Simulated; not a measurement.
Crystal: CeCuSn.

```
CELL_PARAMETERS angstrom
4.58267 0.00000 0.00000
-2.29134 3.96871 0.00000
0.00000 0.00000 7.68722
ATOMIC_POSITIONS crystal
Ce 0.00000 0.00000 0.48770
Ce 0.00000 0.00000 0.98770
Sn 0.33333 0.66667 0.72530
Sn 0.66667 0.33333 0.22530
Cu 0.66667 0.33333 0.79465
Cu 0.33333 0.66667 0.29465
```

The cell is a database's computed one.

A run of the program on this cell left the log below. Logs are shortened: lines on timing, memory, paths and dates and some standing lists are left out, and cuts for length are marked.

```text
Warning: RAYON_NUM_THREADS=2 ignored (pool sized by the plan → 2); use --threads N
band count auto-derived: 64 (N_el = 90.0; filled up to band 45; 56 by the electrons, moments and atoms)
Engine: dft, aarch64-unknown-linux-gnu
Pseudopotentials: kind: paw
Pseudopotential: Ce, paw, valence charge 12, recommended cutoff 420 eV (normal), Ce.paw
Pseudopotential: Sn, paw, valence charge 14, recommended cutoff 420 eV (normal), Sn.paw
Pseudopotential: Cu, paw, valence charge 19, recommended cutoff 420 eV (normal), Cu.paw
Functional definition: PBEsol
  exchange = pbesol_x
  correlation = pbesol_c
Crystal: 6 atoms, lattice volume = 139.810 Å³
Basis set: ecut = 420 eV, 2719 PW (Γ), exchange–correlation on 64×64×108 points (8 copies of the dense FFT grid, shifted against one another)
[... 64 lines left out ...]
  E_ewald      = -9804.751573
  E_core_change = 1.434675  (= ΣΔE_core)
  E_smearing   = -0.123873  (= −TS)
  E_closure    = 0.000000  (closes the sum)
  Σ components = -38049.400776   (vs F -38049.400776, Δ=0.00e0)
--- Forces (eV/Å), atoms counted from 1 ---
  atom   1  Ce     0.00000000     0.00000000    -0.03742746
  atom   2  Ce    -0.00000000     0.00000000    -0.03742746
  atom   3  Sn     0.00000000     0.00000000     0.04234623
  atom   4  Sn    -0.00000000     0.00000000     0.04234623
  atom   5  Cu    -0.00000000     0.00000000    -0.00491399
  atom   6  Cu    -0.00000000    -0.00000000    -0.00491399
  max |Σ_I F_I| component: 9.57e-6 eV/Å
--- Stress (GPa, compression-positive) ---
       -3.272068       0.000000      -0.000000
        0.000000      -3.272068       0.000000
       -0.000000       0.000000      -3.554127
  P = ⅓ Tr σ = -3.3661 GPa (-33.661 kbar)
--- Band table (eV; the first three rows and the last of 48) ---
  k-point 0 ↑: bands = ["-99.6239", "-99.6239", "-57.1873", "-57.1873", "-57.1873", "-57.1873", "-57.0603", "-57.0603", "-21.9088", "-21.8684", "-7.8977", "-7.8977", "-7.8958", "-7.8958", "-7.8718", "-7.8718", "-7.8675", "-7.8675", "-7.8648", "-7.8621", "-5.0721", "-4.6311", "-4.6311", "-4.5635", "-4.5635", "-4.4709", "4.0520", "5.6989", "8.8901", "9.1748", "9.1748", "9.5064", "9.5064", "9.6986", "9.7581", "9.7581", "9.9602", "9.9602", "10.1643", "11.7117", "11.7117", "12.4419", "12.5435", "12.5435", "12.6202", "12.6529", "12.9811", "12.9811", "13.0286", "13.0408", "13.0953", "13.0953", "13.2226", "13.2226", "13.2619", "13.2683", "13.4544", "13.4544", "14.2672", "14.2672", "14.9753", "14.9753", "14.9959", "15.1101"]
  k-point 1 ↑: bands = ["-99.6239", "-99.6239", "-57.1873", "-57.1873", "-57.1873", "-57.1873", "-57.0603", "-57.0603", "-21.9030", "-21.8744", "-7.8981", "-7.8981", "-7.8967", "-7.8967", "-7.8704", "-7.8704", "-7.8675", "-7.8675", "-7.8643", "-7.8624", "-4.9904", "-4.6214", "-4.6214", "-4.5735", "-4.5735", "-4.5660", "4.2416", "5.3656", "9.1887", "9.2287", "9.2287", "9.4653", "9.4653", "9.6652", "9.7766", "9.7766", "9.9187", "9.9187", "10.4174", "11.8447", "11.8447", "12.1938", "12.4518", "12.4518", "12.6507", "12.6881", "12.9751", "12.9884", "12.9884", "13.0266", "13.0654", "13.0654", "13.1974", "13.1974", "13.2628", "13.2674", "13.7225", "13.7225", "13.7323", "13.7323", "14.6341", "15.0139", "15.1581", "15.1581"]
  k-point 2 ↑: bands = ["-99.6239", "-99.6239", "-57.1873", "-57.1873", "-57.1873", "-57.1873", "-57.0603", "-57.0603", "-21.8887", "-21.8887", "-7.8981", "-7.8981", "-7.8981", "-7.8981", "-7.8683", "-7.8683", "-7.8683", "-7.8683", "-7.8633", "-7.8633", "-4.7848", "-4.7848", "-4.5976", "-4.5976", "-4.5976", "-4.5976", "4.7436", "4.7436", "9.3529", "9.3529", "9.3529", "9.3529", "9.5286", "9.5286", "9.8372", "9.8372", "9.8372", "9.8372", "11.2666", "11.2666", "12.1643", "12.1643", "12.1643", "12.1643", "12.7177", "12.7177", "12.9787", "12.9787", "13.0144", "13.0144", "13.0144", "13.0144", "13.2651", "13.2651", "13.3163", "13.3163", "13.3163", "13.3163", "14.3663", "14.3663", "14.3663", "14.3663", "14.8373", "14.8373"]
  k-point 23 ↓: bands = ["-99.6152", "-99.6152", "-57.1791", "-57.1791", "-57.1790", "-57.1790", "-57.0515", "-57.0515", "-21.4936", "-21.4936", "-7.9010", "-7.9010", "-7.8952", "-7.8952", "-7.8685", "-7.8685", "-7.8664", "-7.8664", "-7.8532", "-7.8532", "-4.4771", "-4.4771", "-4.4107", "-4.4107", "-4.3679", "-4.3679", "5.7281", "5.7281", "8.7780", "8.7780", "9.5909", "9.5909", "9.7709", "9.7709", "9.8169", "9.8169", "9.9969", "9.9969", "10.0872", "10.0872", "11.0150", "11.0150", "11.9630", "11.9630", "13.2809", "13.2809", "13.4692", "13.4692", "13.5239", "13.5239", "13.5539", "13.5539", "13.5920", "13.5920", "13.7135", "13.7135", "13.7354", "13.7354", "14.0406", "14.0406", "15.6279", "15.6279", "16.2959", "16.2959"]
```

Problem. What input gives this log?

Solution. Single point with PBEsol, collinear spin, ferromagnetic start. The files as run (others can give the same):

input.yaml
```yaml
crystal:
  lattice:
    - [4.5826714591, 0.0, 0.0]
    - [-2.2913357295, 3.9687099008, 0.0]
    - [0.0, 0.0, 7.68721948]
  atoms:
    - { symbol: Ce, position: [0.0, 0.0, 0.48769657], spin: 1.0 }
    - { symbol: Ce, position: [0.0, 0.0, 0.98769657], spin: 1.0 }
    - { symbol: Sn, position: [0.3333333333, 0.6666666667, 0.72529772] }
    - { symbol: Sn, position: [0.6666666667, 0.3333333333, 0.22529772] }
    - { symbol: Cu, position: [0.6666666667, 0.3333333333, 0.79465035], spin: 0.6 }
    - { symbol: Cu, position: [0.3333333333, 0.6666666667, 0.29465035], spin: 0.6 }
hamiltonian:
  xc: pbesol
  pseudopotentials: { kind: paw }
magnetization:
  spin_polarized: true
kpoints:
  mp_grid: { grid: [7, 7, 4] }
scf:
  occupations: { method: fermi_dirac, width: 0.05 }
output:
  forces: true
  stress: true
  eigenvalues: true
```

Potentials or basis: built-in PAW.
The run is started by
```bash
$ dft run input.yaml --threads 2 --pin off --max-ram 5632MiB --backend cpu --events-out ev --progress --plain --runs-dir out
```

Caveat: the magnetic or orbital state may not be the lowest; spin-orbit coupling is left out, which moves the levels of the heavy elements; without U or exact exchange the f levels are misplaced, which can close gaps and shift moments and volumes; the PAW data sets come from PBE, with cores solved anew for the run's functional, which leaves a small shift of forces and pressure.
